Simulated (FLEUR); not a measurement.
# NbRu (Pm-3m) in FLEUR: notebook, part 2 of 2

FLEUR MaX-R8.1 (later development tree).

## 3. Equation of state, r2SCAN, 15.17 Å³/atom (volume scaled by 0.94)

Changes to inp.xml since step 2:

```diff
@@ -6,3 +6,3 @@
    <calculationSetup>
-      <cutoffs Kmax="4.1" Gmax="12.7" GmaxXC="12.7" numbands="0"/>
+      <cutoffs Kmax="4.19" Gmax="13.0" GmaxXC="13.0" numbands="0"/>
       <scfLoop itmax="80" minDistance="0.0001" maxIterBroyd="30" imix="Anderson" alpha="0.05" precondParam="0.0" spinf="2.0" sdNocoIR="T"/>
@@ -27,3 +27,3 @@
       <xi:include xmlns:xi="http://www.w3.org/2001/XInclude" href="sym.xml"> </xi:include>
-      <bulkLattice scale="1.0">
+      <bulkLattice scale="0.9795861087">
          <bravaisMatrix>
@@ -37,3 +37,3 @@
       <species name="Ruthenium (Ru)" element="Ru" atomicNumber="44">
-         <mtSphere radius="2.41" gridPoints="797" logIncrement="0.016"/>
+         <mtSphere radius="2.34" gridPoints="797" logIncrement="0.016"/>
          <atomicCutoffs lmax="10" lnonsphr="10"/>
@@ -54,3 +54,3 @@
       <species name="Niobium (Nb)" element="Nb" atomicNumber="41">
-         <mtSphere radius="2.41" gridPoints="797" logIncrement="0.016"/>
+         <mtSphere radius="2.34" gridPoints="797" logIncrement="0.016"/>
          <atomicCutoffs lmax="10" lnonsphr="10"/>
```

Potentials or basis: all-electron, FLAPW.

Run with:

```
$ inpgen -f crystal.txt -profile fastHighL
$ # inp.xml edited to the form shown
$ fleur_MPI
```

The program printed:

```text
Welcome to FLEUR        (www.flapw.de)
      MaX-Release 8.1          (www.max-centre.eu)
 func_ids         498         497         498         497
 MetaGGA potential functional detected - V_tau will be computed
 Auxiliary Potential for radial basis: exchange=         117  correlation=         130
The functional 'Re-regularized SCAN exchange by Furness et al' is an exchange functional, it belongs to the 'MGGA' family and is defined in the reference(s):
[1] J. W. Furness, A. D. Kaplan, J. Ning, J. P. Perdew, and J. Sun.,  J. Phys. Chem. Lett. 11, 8208-8215 (2020)
[2] J. W. Furness, A. D. Kaplan, J. Ning, J. P. Perdew, and J. Sun.,  J. Phys. Chem. Lett. 11, 9248-9248 (2020)
The functional 'Re-regularized SCAN correlation by Furness et al' is a correlation functional, it belongs to the 'MGGA' family and is defined in the reference(s):
[1] J. W. Furness, A. D. Kaplan, J. Ning, J. P. Perdew, and J. Sun.,  J. Phys. Chem. Lett. 11, 8208-8215 (2020)
[2] J. W. Furness, A. D. Kaplan, J. Ning, J. P. Perdew, and J. Sun.,  J. Phys. Chem. Lett. 11, 9248-9248 (2020)
 Using same functional for VXC and EXC

 ========== k-point set info ==========
 Selected k-point list: default-1
 k-point list type: mesh
 8 x 8 x 8
 Number of k points: 35

 ------------Calculation Setup---------------------------
 Number of MPI-tasks      :            1
 Number of PE/node        :            1
 Number of OMP-threads    :            1
 Most efficient MPI parallelization for:
           1           5           7          35
 Additional eigenvalue parallelization possible
 Number of basis functions:          350
 Approximate size of matrices (H+S) per k-point:         0.002 GB
 --------------------------------------------------------
The functional 'Hammer, Hansen, and Norskov' is an exchange functional, it belongs to the 'GGA' family and is defined in the reference(s):
[... 6 lines left out ...]
 Reset of history
 Reset of history
 Iteration:     1   Distance:      33.73003023 me/bohr^3
The functional 'Hammer, Hansen, and Norskov' is an exchange functional, it belongs to the 'GGA' family and is defined in the reference(s):
[1] B. Hammer, L. B. Hansen, and J. K. Nørskov.,  Phys. Rev. B 59, 7413 (1999)
The functional 'Perdew, Burke & Ernzerhof' is a correlation functional, it belongs to the 'GGA' family and is defined in the reference(s):
[1] J. P. Perdew, K. Burke, and M. Ernzerhof.,  Phys. Rev. Lett. 77, 3865 (1996)
[2] J. P. Perdew, K. Burke, and M. Ernzerhof.,  Phys. Rev. Lett. 78, 1396 (1997)
 Using same functional for VXC and EXC
 Iteration:     2   Distance:      31.50086956 me/bohr^3
The functional 'Hammer, Hansen, and Norskov' is an exchange functional, it belongs to the 'GGA' family and is defined in the reference(s):
[1] B. Hammer, L. B. Hansen, and J. K. Nørskov.,  Phys. Rev. B 59, 7413 (1999)
The functional 'Perdew, Burke & Ernzerhof' is a correlation functional, it belongs to the 'GGA' family and is defined in the reference(s):
[1] J. P. Perdew, K. Burke, and M. Ernzerhof.,  Phys. Rev. Lett. 77, 3865 (1996)
[2] J. P. Perdew, K. Burke, and M. Ernzerhof.,  Phys. Rev. Lett. 78, 1396 (1997)
 Using same functional for VXC and EXC
 Iteration:     3   Distance:      29.84797382 me/bohr^3
The functional 'Hammer, Hansen, and Norskov' is an exchange functional, it belongs to the 'GGA' family and is defined in the reference(s):
[1] B. Hammer, L. B. Hansen, and J. K. Nørskov.,  Phys. Rev. B 59, 7413 (1999)
The functional 'Perdew, Burke & Ernzerhof' is a correlation functional, it belongs to the 'GGA' family and is defined in the reference(s):
[1] J. P. Perdew, K. Burke, and M. Ernzerhof.,  Phys. Rev. Lett. 77, 3865 (1996)
[2] J. P. Perdew, K. Burke, and M. Ernzerhof.,  Phys. Rev. Lett. 78, 1396 (1997)
 Using same functional for VXC and EXC
 Iteration:     4   Distance:      18.05474313 me/bohr^3
The functional 'Hammer, Hansen, and Norskov' is an exchange functional, it belongs to the 'GGA' family and is defined in the reference(s):
[1] B. Hammer, L. B. Hansen, and J. K. Nørskov.,  Phys. Rev. B 59, 7413 (1999)
The functional 'Perdew, Burke & Ernzerhof' is a correlation functional, it belongs to the 'GGA' family and is defined in the reference(s):
[1] J. P. Perdew, K. Burke, and M. Ernzerhof.,  Phys. Rev. Lett. 77, 3865 (1996)
[2] J. P. Perdew, K. Burke, and M. Ernzerhof.,  Phys. Rev. Lett. 78, 1396 (1997)
 Using same functional for VXC and EXC
 Iteration:     5   Distance:       8.68080071 me/bohr^3
The functional 'Hammer, Hansen, and Norskov' is an exchange functional, it belongs to the 'GGA' family and is defined in the reference(s):
[... 74 lines left out ...]
 Using same functional for VXC and EXC
 Iteration:    16   Distance:       0.00135519 me/bohr^3
The functional 'Hammer, Hansen, and Norskov' is an exchange functional, it belongs to the 'GGA' family and is defined in the reference(s):
[1] B. Hammer, L. B. Hansen, and J. K. Nørskov.,  Phys. Rev. B 59, 7413 (1999)
The functional 'Perdew, Burke & Ernzerhof' is a correlation functional, it belongs to the 'GGA' family and is defined in the reference(s):
[1] J. P. Perdew, K. Burke, and M. Ernzerhof.,  Phys. Rev. Lett. 77, 3865 (1996)
[2] J. P. Perdew, K. Burke, and M. Ernzerhof.,  Phys. Rev. Lett. 78, 1396 (1997)
 Using same functional for VXC and EXC
 Iteration:    17   Distance:       0.00013698 me/bohr^3
The functional 'Hammer, Hansen, and Norskov' is an exchange functional, it belongs to the 'GGA' family and is defined in the reference(s):
[1] B. Hammer, L. B. Hansen, and J. K. Nørskov.,  Phys. Rev. B 59, 7413 (1999)
The functional 'Perdew, Burke & Ernzerhof' is a correlation functional, it belongs to the 'GGA' family and is defined in the reference(s):
[1] J. P. Perdew, K. Burke, and M. Ernzerhof.,  Phys. Rev. Lett. 77, 3865 (1996)
[2] J. P. Perdew, K. Burke, and M. Ernzerhof.,  Phys. Rev. Lett. 78, 1396 (1997)
 Using same functional for VXC and EXC
 Iteration:    18   Distance:       0.00012015 me/bohr^3
The functional 'Hammer, Hansen, and Norskov' is an exchange functional, it belongs to the 'GGA' family and is defined in the reference(s):
[1] B. Hammer, L. B. Hansen, and J. K. Nørskov.,  Phys. Rev. B 59, 7413 (1999)
The functional 'Perdew, Burke & Ernzerhof' is a correlation functional, it belongs to the 'GGA' family and is defined in the reference(s):
[1] J. P. Perdew, K. Burke, and M. Ernzerhof.,  Phys. Rev. Lett. 77, 3865 (1996)
[2] J. P. Perdew, K. Burke, and M. Ernzerhof.,  Phys. Rev. Lett. 78, 1396 (1997)
 Using same functional for VXC and EXC
 Iteration:    19   Distance:       0.00002347 me/bohr^3

 ********************************************************************
 Run finished successfully
 Stop message:
   all done
 ********************************************************************
```

It took 30 s on 1 thread of Intel Xeon 6975P-C (Granite Rapids), shared host; peak memory 0.08 GiB.

What came out:

```yaml
Free_energy: -227288.0201 eV
Band_gap_on_the_k_mesh: none (metal or under the smearing width)
Valence_electrons_inside_the_program's_atomic_spheres: Ru 14.30; Nb 10.52 (radii Ru 2.34, Nb 2.34 bohr)
```

Caveat: the meta-GGA is that of a development version, with a GGA for the radial functions and cores and without core tails.

## 4. Equation of state, r2SCAN, 15.49 Å³/atom (volume scaled by 0.96)

Changes to inp.xml since step 3:

```diff
@@ -27,3 +27,3 @@
       <xi:include xmlns:xi="http://www.w3.org/2001/XInclude" href="sym.xml"> </xi:include>
-      <bulkLattice scale="0.9795861087">
+      <bulkLattice scale="0.9864848297">
          <bravaisMatrix>
```

Run with:

```
$ inpgen -f crystal.txt -profile fastHighL
$ # inp.xml edited to the form shown
$ fleur_MPI
```

Wall time 29 s (1 thread of Intel Xeon 6975P-C (Granite Rapids), shared host); peak memory 0.08 GiB.

The run converged. Its results:

```
Free energy                                           : -227288.0512 eV
Band gap on the k mesh                                : none (metal or under the smearing width)
Valence electrons inside the program's atomic spheres : Ru 14.26; Nb 10.48 (radii Ru 2.34, Nb 2.34 bohr)
```

Caveat: the meta-GGA is that of a development version, with a GGA for the radial functions and cores and without core tails.

## 5. Equation of state, r2SCAN, 16.14 Å³/atom

Changes to inp.xml since step 4:

```diff
@@ -27,3 +27,3 @@
       <xi:include xmlns:xi="http://www.w3.org/2001/XInclude" href="sym.xml"> </xi:include>
-      <bulkLattice scale="0.9864848297">
+      <bulkLattice scale="1.0000000000">
          <bravaisMatrix>
```

Run with:

```
$ inpgen -f crystal.txt -profile fastHighL
$ # inp.xml edited to the form shown
$ fleur_MPI
```

It took 31 s on 1 thread of Intel Xeon 6975P-C (Granite Rapids), shared host; peak memory 0.08 GiB.

The run converged. Its results:

- Free energy: -227288.0487 eV
- Band gap on the k mesh: none (metal or under the smearing width)
- Valence electrons inside the program's atomic spheres: Ru 14.20; Nb 10.42 (radii Ru 2.34, Nb 2.34 bohr)

Caveat: the meta-GGA is that of a development version, with a GGA for the radial functions and cores and without core tails.

## 6. Equation of state, r2SCAN, 16.79 Å³/atom (volume scaled by 1.04)

Changes to inp.xml since step 5:

```diff
@@ -27,3 +27,3 @@
       <xi:include xmlns:xi="http://www.w3.org/2001/XInclude" href="sym.xml"> </xi:include>
-      <bulkLattice scale="1.0000000000">
+      <bulkLattice scale="1.0131594038">
          <bravaisMatrix>
```

Potentials or basis: all-electron, FLAPW.

Run with:

```
$ inpgen -f crystal.txt -profile fastHighL
$ # inp.xml edited to the form shown
$ fleur_MPI
```

Run time: 32 s. Hardware: 1 thread of Intel Xeon 6975P-C (Granite Rapids), shared host; peak memory 0.09 GiB.

Results (log left out):

```yaml
Free_energy: -227287.9735 eV
Band_gap_on_the_k_mesh: none (metal or under the smearing width)
Valence_electrons_inside_the_program's_atomic_spheres: Ru 14.14; Nb 10.36 (radii Ru 2.34, Nb 2.34 bohr)
```

Caveat: the meta-GGA is that of a development version, with a GGA for the radial functions and cores and without core tails.

## 7. Equation of state, r2SCAN, 17.11 Å³/atom (volume scaled by 1.06)

Changes to inp.xml since step 6:

```diff
@@ -27,3 +27,3 @@
       <xi:include xmlns:xi="http://www.w3.org/2001/XInclude" href="sym.xml"> </xi:include>
-      <bulkLattice scale="1.0131594038">
+      <bulkLattice scale="1.0196128224">
          <bravaisMatrix>
```

Run with:

```
$ inpgen -f crystal.txt -profile fastHighL
$ # inp.xml edited to the form shown
$ fleur_MPI
```

Run time: 29 s. Hardware: 1 thread of Intel Xeon 6975P-C (Granite Rapids), shared host; peak memory 0.09 GiB.

Results (log left out):

```
Free energy                                           : -227287.9135 eV
Band gap on the k mesh                                : none (metal or under the smearing width)
Valence electrons inside the program's atomic spheres : Ru 14.12; Nb 10.33 (radii Ru 2.34, Nb 2.34 bohr)
```

Caveat: the meta-GGA is that of a development version, with a GGA for the radial functions and cores and without core tails.

## 8. Equation of state, r2SCAN

Potentials or basis: all-electron, FLAPW.

This step only gathers the single runs of the series.

Results:

* Equilibrium volume: 15.79 Å³/atom
* Bulk modulus: 246 GPa

Energy against volume, from the lowest point:
| volume (Å³/atom) | energy (meV/atom) |
| --- | --- |
| 15.171 | 15.53 |
| 15.494 | 0.00 |
| 16.139 | 1.27 |
| 16.785 | 38.84 |
| 17.108 | 68.86 |

Caveat: the meta-GGA is that of a development version, with a GGA for the radial functions and cores and without core tails.
